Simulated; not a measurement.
NiS2 (Vaesite):

```
Ni S
1.0
     5.68730    0.00000    0.00000
     0.00000    5.68730    0.00000
     0.00000    0.00000    5.68730
Ni S
4 8
Direct
  0.00000 0.50000 0.50000
  0.50000 0.50000 0.00000
  0.50000 0.00000 0.50000
  0.00000 0.00000 0.00000
  0.39550 0.10450 0.89550
  0.10450 0.89550 0.39550
  0.89550 0.39550 0.10450
  0.60450 0.60450 0.60450
  0.60450 0.89550 0.10450
  0.89550 0.10450 0.60450
  0.10450 0.60450 0.89550
  0.39550 0.39550 0.39550
```

Base run:

- Program: an electronic-structure code
- Functional: PBEsol
- Potentials or basis: built-in PAW
- Cutoff: 420 eV (not typed: the program's choice for these potentials)
- k mesh: 4 × 4 × 4
- Occupations: fermi-dirac, width 0.05 eV
- Spin: collinear spin, ferromagnetic start
- Starting moments: [0.75, 0.75, 0.75, 0.75, 0.0, 0.0, 0.0, 0.0, 0.0, 0.0, 0.0, 0.0] μB
- Fixed moment: 3 μB

Its results: pressure -7.5 GPa; site moments Ni +0.54; S +0.06 μB; largest force 0.428 eV/Å.

Q: The run is repeated on the same cell with these changes: fixed moment from 3 μB to 6 μB; moments at the start from [0.75, 0.75, 0.75, 0.75, 0.0, 0.0, 0.0,  to [1.5, 1.5, 1.5, 1.5, 0.0, 0.0, 0.0, 0.0,. What comes out?

A: Pressure -5.9 GPa; site moments Ni +1.02; S +0.14 μB; largest force 0.552 eV/Å.

Caveats: the total moment is fixed, so each spin has its own Fermi level; the PAW data sets come from PBE, with cores solved anew for the run's functional, which leaves a small shift of forces and pressure; the thresholds are loose for stress.

Of two timed runs behind this (PBEsol single point; inputs of 12 atoms), the shorter took 7.3 s of wall time and the longer 8.2 s, on 4 threads of Arm Neoverse V1. Launch command: `dft run input.yaml --threads 4 --pin off --max-ram 11264MiB --backend cpu --events-out ev --progress --plain --runs-dir out`. The hosts were shared with other jobs. The program was a development build.
